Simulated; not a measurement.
**CaSe: a single-point run**

Wanted: a converged single-point run for CaSe, and a check of what comes out. The structure is shown as the input types it.

The COD entry's cell or inner coordinates are ideal or old and differ from later refinements, so a difference from it is no clean test against experiment.

Program: an electronic-structure code. Level of theory: DFT, r2SCAN, all-electron LAPW, scalar-relativistic; levels and slopes on a fine mesh, independent-particle optical spectra. These are calculated values, not measurements.

## Step 1: The starting structure

It takes space group Fm-3m (No. 225, cubic). The conventional cell has a = 5.935 Å, b = 5.935 Å, c = 5.935 Å, α = 90.00°, β = 90.00°, γ = 90.00°. Ca (site symmetry m-3m) has 6 Se at 2.97 Å as nearest neighbours. Se (site symmetry m-3m) is surrounded by 6 Ca at 2.97 Å.

Structure file:

```cif
data_structure
_symmetry_space_group_name_H-M 'Fm-3m'
_symmetry_Int_Tables_number 225
_cell_length_a 5.9348
_cell_length_b 5.9348
_cell_length_c 5.9348
_cell_angle_alpha 90.000
_cell_angle_beta 90.000
_cell_angle_gamma 90.000
_cell_volume 209.03
loop_
_atom_site_label
_atom_site_type_symbol
_atom_site_symmetry_multiplicity
_atom_site_Wyckoff_symbol
_atom_site_fract_x
_atom_site_fract_y
_atom_site_fract_z
_atom_site_occupancy
Ca1 Ca 4 a 0.00000 0.00000 0.00000 1
Se1 Se 4 b 0.50000 0.00000 0.00000 1
```

## Step 2: The run

Contents of input.yaml:

```yaml
crystal:
  lattice:
    - [0.0, 2.96738085763, 2.96738085763]
    - [2.96738085763, 0.0, 2.96738085763]
    - [2.96738085763, 2.96738085763, 0.0]
  atoms:
    - { symbol: Ca, position: [0.0, 0.0, 0.0] }
    - { symbol: Se, position: [0.5, 0.5, 0.5] }
kpoints:
  mp_grid: { grid: [1, 1, 1] }
scf:
  occupations: { method: fixed }
  max_iter: 100
hamiltonian:
  xc: r2scan
  pseudopotentials: { kind: all_electron, lapw: { basis_error: 0.001 } }
output:
  forces: true
  stress: true
  eigenvalues: true
  eigenstates:
    nscf_kmesh: { grid: [12, 12, 12] }
    de_dk: true
    e_range: [-9, 12.51713812749]
  optics:
    e_range: [0, 30]
    de: 0.2
    sigma: 0.2
    bands: { spectra_wanted_up_to: 30 }
    nscf_kmesh: { grid: [12, 12, 12] }
checkpoint:
  write: ck
  write_wavefunctions: false
```

The run is started by

```sh
$ dft run input.yaml --threads 1 --pin off --max-ram 3072MiB --backend cpu --events-out ev --progress --plain --runs-dir out
```

What happens when this is run?

The run converged and reported no error. It gives a pressure of 34 GPa, which is large; a structure far from rest gives such values too, whatever the setting.

Look at the input: kpoints.mp_grid.grid is [1, 1, 1]. The zone is sampled at a single point, which suits only large cells or molecules.

To check: set kpoints.mp_grid.grid to [6, 6, 6].

Timing: of two timed runs behind this (inputs of 2 atoms), the shorter needed 53 s of wall time and the longer 56 s, on one thread of Arm Neoverse V2. For example: r2SCAN band structure, 56 s. The hosts were shared with other jobs. The program was a development build.
